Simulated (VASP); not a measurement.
The system is PdS.

```xyz
16
Lattice="6.4287 0.0000 0.0000 0.0000 6.4287 0.0000 0.0000 0.0000 6.6082" Properties=species:S:1:pos:R:3 pbc="T T T"
Pd    3.0536    1.6072    0.0000
Pd    4.8215    3.0536    3.3041
Pd    3.3751    4.8215    0.0000
Pd    1.6072    3.3751    3.3041
Pd    0.0000    0.0000    1.6521
Pd    0.0000    0.0000    4.9562
Pd    0.0000    3.2144    0.0000
Pd    3.2144    0.0000    3.3041
S     1.2857    2.0572    1.4538
S     4.3715    1.2857    4.7579
S     5.1430    4.3715    1.4538
S     2.0572    5.1430    4.7579
S     5.1430    4.3715    5.1544
S     2.0572    5.1430    1.8503
S     1.2857    2.0572    5.1544
S     4.3715    1.2857    1.8503
```

| Item | Value |
| --- | --- |
| Program | VASP 6.6.1 |
| Task | relaxation of cell and atoms |
| Functional | PBEsol |
| Potentials or basis | VASP PAW PBE potentials, release 64 (Pd, S) |
| Cutoff | 600 eV |
| k mesh | 6 × 6 × 6 |
| Occupations | methfessel-paxton, width 0.1 eV |
| Spin | no spin polarisation |

At the start: pressure 0.3 GPa; volume 17.07 Å³/atom.

**Question.** How do energy, volume and symmetry change on relaxing?

**Answer.** Over 17 steps the energy falls by 47.8 meV/atom and the volume is 16.85 Å³/atom (-1.3 %); space group P4_2/m (No. 84, to 0.05 Å).

Step by step:
```tsv
step	energy change (eV)	largest force (eV/Å)	pressure (GPa)	volume (Å³)
1	0.0000	1.5566	0.28	273.10
2	-0.6602	0.3009	-2.05	274.21
3	-0.6663	0.1847	-2.20	274.32
4	-0.7043	0.1761	2.49	265.08
5	-0.7262	0.1455	0.63	268.49
6	-0.7574	0.0832	0.30	268.94
7	-0.7604	0.1457	0.18	269.13
8	-0.7643	0.0312	-0.20	269.93
9	-0.7643	0.0277	-0.21	269.96
10	-0.7643	0.0290	0.19	269.23
11	-0.7646	0.0181	-0.01	269.59
12	-0.7646	0.0191	0.00	269.54
13	-0.7646	0.0198	0.02	269.52
14	-0.7646	0.0196	0.02	269.53
15	-0.7647	0.0117	0.03	269.52
16	-0.7648	0.0148	0.03	269.51
17	-0.7648	0.0062	-0.05	269.68
```

Final structure:
```
Pd S
1.0
     6.40338    0.00000    0.00000
     0.00000    6.40338    0.00000
     0.00000    0.00000    6.57693
Pd S
8 8
Direct
  0.47107 0.25818 0.00000
  0.74182 0.47107 0.50000
  0.52893 0.74182 0.00000
  0.25818 0.52893 0.50000
  0.00000 0.00000 0.25000
  0.00000 0.00000 0.75000
  0.00000 0.50000 0.00000
  0.50000 0.00000 0.50000
  0.19450 0.30675 0.22789
  0.69325 0.19450 0.72789
  0.80550 0.69325 0.22789
  0.30675 0.80550 0.72789
  0.80550 0.69325 0.77211
  0.30675 0.80550 0.27211
  0.19450 0.30675 0.77211
  0.69325 0.19450 0.27211
```

Caveat: the PAW data sets were made with another functional, which shifts forces and pressure a little.

Time and hardware: the PBEsol cell relaxation behind this (16 atoms in its input) took 19 min (wall time) on 8 MPI ranks of AMD EPYC 9R45 (Zen 5). The command was `mpirun -np 8 vasp_std > vasp.out`. The host was shared, so the time is rough.
